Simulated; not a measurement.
A single-point run of the program (plane waves, PAW) on MgF₂ (P4_2/mnm) from a database structure, with the lines that name the functional removed. Cell and atoms come from a relaxation with r2SCAN.

```yaml
crystal:
  lattice:
    - [4.62190, 0.00000, 0.00000]
    - [0.00000, 4.62209, 0.00000]
    - [0.00000, 0.00000, 3.04615]
  atoms:
    - { symbol: Mg, position: [0.50000, 0.50000, 0.50000] }
    - { symbol: Mg, position: [0.00000, 0.00000, 0.00000] }
    - { symbol: F, position: [0.80291, 0.19701, 0.50000] }
    - { symbol: F, position: [0.19709, 0.80299, 0.50000] }
    - { symbol: F, position: [0.30291, 0.30299, 0.00000] }
    - { symbol: F, position: [0.69709, 0.69701, 0.00000] }
```

```
scf.n_extra_bands = 5 over 24 filled bands (N_el = 48.0): the run solves 29 bands
Crystal: 6 atoms, lattice volume = 65.074 Å³
Basis set: ecut = 500 eV, 1679 PW (Γ)
Symmetry: 8 space group operations
Space group: Pnnm (ITA 58)
k-points: 36 of 96
preconditioner: auto → none  [insulator: Δε(μ)=9.175 eV  ℏωp=26.0 eV]
hybrid outer 1: dexx = +4.177e-4 eV, tail = 1.79e-6 eV
hybrid outer 2: dexx = +8.381e-9 eV, tail = 5.04e-9 eV, Δε = 4.17e-4 eV, ΔF = 8.09e-5 eV/Å
hybrid SCF converged: 2 outer / 9 inner (+2 warm-up)
Free energy (F): -7102.452540 eV
Fermi energy:    1.008172 eV
--- Per-component energies (eV) ---
  E_band       = -931.653204
  E_kinetic    = 994.934894
  E_local      = -5313.096369
  E_nonlocal   = 479.797220
  E_hartree    = 1919.649206
  E_xc         = -341.203334
  E_vxc        = -496.792759
  E_exx        = -92.519988
  E_paw        = -1346.852286
  E_vpaw       = -285.337140
  E_vtau       = 34.575902
  E_ewald      = -3402.933055
  E_core_change = -0.233094
--- Forces (eV/Å), atoms counted from 1 ---
  atom   1  Mg      0.00000      0.00000      0.00000
  atom   2  Mg      0.00000      0.00000      0.00000
  atom   3  F       0.01003    -0.00985      0.00000
  atom   4  F     -0.01003      0.00985      0.00000
  atom   5  F       0.01003      0.00985      0.00000
  atom   6  F     -0.01003    -0.00985      0.00000
--- Stress (GPa, compression-positive) ---
       -0.828576       0.000000       0.000000
        0.000000      -0.828418       0.000000
        0.000000       0.000000      -0.967684
  P = ⅓ Tr σ = -0.8749 GPa (-8.749 kbar)
--- Band table (eV; the first three rows and the last of 36) ---
  k-point 0: bands = […, -0.2090, -0.2089, 0.3148, 0.7030, 0.7030, 1.0082, 10.1701, 15.4521, 15.4524, 16.9880, …]
  k-point 1: bands = […, -0.4336, -0.4336, -0.1620, 0.6061, 0.6061, 0.8687, 10.9778, 16.0844, 16.0846, 17.3108, …]
  k-point 2: bands = […, -0.8491, -0.5810, -0.5807, 0.3481, 0.3482, 0.4546, 12.8650, 16.8963, 17.4534, 17.4535, …]
  k-point 35: bands = […, -0.3624, -0.3624, 0.3714, 0.3714, 0.5295, 0.5295, 16.4242, 16.4242, 16.8017, 16.8017, …]
```

The file bands.tsv (bands near the Fermi energy, numbered from 0, rounded):
```tsv
# k_distance	band_19	band_20	band_21	band_22	band_23	band_24	band_25	band_26	band_27
# fermi_ev = 1.008172
# [0, 0, 0] at k_distance = 0.000000
# [0, 0.5000104305, 0] at k_distance = 0.679705
# [0.4999895695, 0.5000104305, 0] at k_distance = 1.359409
# [0, 0, 0.5] at k_distance = 2.769248
# [0, 0.5000104305, 0.5] at k_distance = 3.448953
# [0.4999895695, 0.5000104305, 0.5] at k_distance = 4.128658
# levels_relative_to = fermi_ev
0.000	-1.217	-0.693	-0.305	-0.305	0.000	9.162	14.444	14.444	15.980
0.680	-1.372	-0.958	-0.958	-0.381	-0.381	11.626	11.626	15.736	15.736
1.359	-1.269	-0.932	-0.932	-0.802	-0.802	13.373	13.373	13.543	13.543
2.769	-1.404	-1.181	-1.181	-0.877	-0.877	14.059	14.059	17.259	17.259
3.449	-1.353	-0.733	-0.733	-0.685	-0.685	14.963	14.963	15.794	15.794
4.129	-1.371	-0.637	-0.637	-0.479	-0.479	15.416	15.416	15.794	15.794
```
In order the rows are Γ, X, M, Z, R, A.

Question: Which functional gave these numbers?
A. DDH-PBE0
B. r2SCANh
C. HSE06
D. Hartree-Fock

Answer: B. r2SCANh. The exchange loop and the term E_exx show exact exchange. The term E_vtau belongs to a meta-GGA, which reads the kinetic-energy density. r2SCANh gives a direct gap of 9.16 eV at Γ. Among hybrids the size of the gap and of E_exx follows the share and range of exact exchange. The stress of a hybrid is loosely converged here. Within one family of functionals the choice rests on the size of the gap and stress, not on a line of the log.

Command: `dft run input.yaml --threads 4 --pin off --max-ram 5529MiB --backend cpu --events-out ev --progress --plain --runs-dir out`. It took 44 s on 4 threads of Arm Neoverse V2, with other jobs on the host; peak host memory 2.1 GiB.

Spin-unpolarised throughout; all numbers are computed.

The meshes of the hybrids are coarse, so their gaps aren't converged to the digits shown.
